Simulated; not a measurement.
# NbN: stiffness from a series of strains

```yaml
crystal:
  lattice:
    - [0.00000, 2.19450, 2.19450]
    - [2.19450, 0.00000, 2.19450]
    - [2.19450, 2.19450, 0.00000]
  atoms:
    - { symbol: Nb, position: [0.50000, 0.50000, 0.50000] }
    - { symbol: N, position: [0.00000, 0.00000, 0.00000] }
```

Atom numbers follow the list: Nb1, N2.

The cell comes from COD entry 1538667, which wasn't checked; take it as a given geometry.

Computed with DFT, PBE, all-electron LAPW, scalar-relativistic.

Numerical set-up: a Γ-centred 13×13×13 k mesh, Fermi–Dirac smearing of 0.08 eV, basis error target 0.25 meV/atom, no spin polarisation.

The strain is applied along the Cartesian axes of the cell as listed (the other components stay zero). Fractional coordinates are held (clamped ions).

σ is the change of stress from the unstrained cell, whose pressure is 7.07 GPa (positive in compression); in σ tension is positive, so slopes are stress–strain coefficients at that pressure. In a metal the k mesh adds noise.

Only quantities that a quadratic follows smoothly over the whole series are listed; rougher ones are left out.

```tsv
εxx = εyy	σzz (GPa)	σxx (GPa)
-0.0300	-8.76	-32.09
-0.0200	-5.45	-20.15
-0.0100	-2.59	-9.47
0.0000	0.00	0.00
0.0100	2.52	8.29
0.0300	7.77	21.56
```

Task: Fit the series and read off the stiffness at zero strain.

Result: Least-squares fits y = p0 + p1 x + p2 x² to the rows give σzz (GPa): p1 = 272, p2 = -560; σxx (GPa): p1 = 893, p2 = -5800. So 2 C12 = 272 GPa and C11 + C12 = 893 GPa.

Task: One run, at εxx = εyy = 0.0200, is withheld. Predict its row.

Result: The fits give 5.26, 15.53; the run gave 5.09, 15.44.

Timing: 7 timed runs behind this (inputs of 2 atoms) needed 34 to 65 s of wall time each (median 41 s), on one thread of Arm Neoverse V1 or Intel Xeon Platinum 8488C (Sapphire Rapids). Launch command of the longest: `dft run input.yaml --threads 1 --pin off --max-ram 3072MiB --backend cpu --events-out ev --progress --plain --runs-dir out`. The hosts were shared, so the times are rough. The program was a development build.
